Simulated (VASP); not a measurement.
**TlBr in VASP 6.6.1, single-point calculation**

INCAR

```
NSW = 0
ISPIN = 2
NELM = 120
PREC = Accurate
GGA = PE
ENCUT = 520
NBANDS = 17
LREAL = .FALSE.
EDIFF = 1E-7
LCHARG = .FALSE.
IBRION = -1
LASPH = .TRUE.
LWAVE = .FALSE.
ISMEAR = -1
SIGMA = 0.02
ISIF = 2
MAGMOM = 0.5 0.5
```

KPOINTS

```
KPOINTS created by Atomic Simulation Environment
0
Gamma
6 6 6
0 0 0
```

POSCAR

```
Tl Br
 1.0000000000000000
     0.0000000000000000    3.3654126389000001    3.3016900214999998
     3.3654126389000001    0.0000000000000000    3.3016900214999998
     3.3654126389000001    3.3654126389000001    0.0000000000000000
 Tl  Br
   1   1
Cartesian
  0.0000000000000000  0.0000000000000000  0.0000000000000000
  3.3654126388999996  3.3654126388999996  3.3016900214999994
```

The recommended PBE PAW datasets give the neutral cell 20 valence electrons.

Command

```
mpirun -np 1 vasp_std
```

**Question.** How does this run end, and what does it give?

**Answer.** It converged. Results: pressure 0.7 GPa; magnetic moment of the cell 0.00 μB.

OSZICAR

```
N       E                     dE             d eps       ncg     rms          rms(c)
DAV:   1     0.978446556392E+02    0.97845E+02   -0.92058E+03  2064   0.972E+02
DAV:   2    -0.164743701699E+01   -0.99492E+02   -0.96387E+02  2498   0.216E+02
DAV:   3    -0.575747074045E+01   -0.41100E+01   -0.40997E+01  2406   0.384E+01
DAV:   4    -0.578473985631E+01   -0.27269E-01   -0.27266E-01  2695   0.370E+00
DAV:   5    -0.578501761549E+01   -0.27776E-03   -0.27776E-03  2605   0.363E-01    0.376E+00
DAV:   6    -0.563205075858E+01    0.15297E+00   -0.44889E-01  2258   0.294E+00    0.181E+00
DAV:   7    -0.562110394531E+01    0.10947E-01   -0.11834E-01  2187   0.146E+00    0.116E+00
DAV:   8    -0.562526295020E+01   -0.41590E-02   -0.10496E-02  2260   0.558E-01    0.599E-01
DAV:   9    -0.562722621519E+01   -0.19633E-02   -0.21238E-03  2249   0.322E-01    0.232E-01
DAV:  10    -0.562811781250E+01   -0.89160E-03   -0.66482E-04  2256   0.173E-01    0.727E-02
DAV:  11    -0.562827437943E+01   -0.15657E-03   -0.96468E-05  2414   0.581E-02    0.423E-02
DAV:  12    -0.562836898981E+01   -0.94610E-04   -0.66056E-05  2148   0.441E-02    0.169E-02
DAV:  13    -0.562838020412E+01   -0.11214E-04   -0.93338E-06  2475   0.183E-02    0.331E-03
DAV:  14    -0.562838212529E+01   -0.19212E-05   -0.22228E-06  2249   0.922E-03    0.155E-03
DAV:  15    -0.562838274940E+01   -0.62411E-06   -0.64554E-07  2340   0.434E-03    0.821E-04
DAV:  16    -0.562838287907E+01   -0.12967E-06   -0.12118E-07  2177   0.218E-03    0.542E-04
DAV:  17    -0.562838290254E+01   -0.23472E-07   -0.23888E-08  1852   0.943E-04
   1 F= -.56283829E+01 E0= -.56283829E+01  d E =-.111687E-10  mag=     0.0000
```

On sound settings PBE gives a gap of 2.18 eV on its mesh and a pressure of 0.7 GPa for the intended cell.

Time and hardware: the VASP run behind this (2 atoms in its input) took 69 s of wall time on one MPI rank of Intel Xeon Platinum 8488C. The host was shared with other jobs.
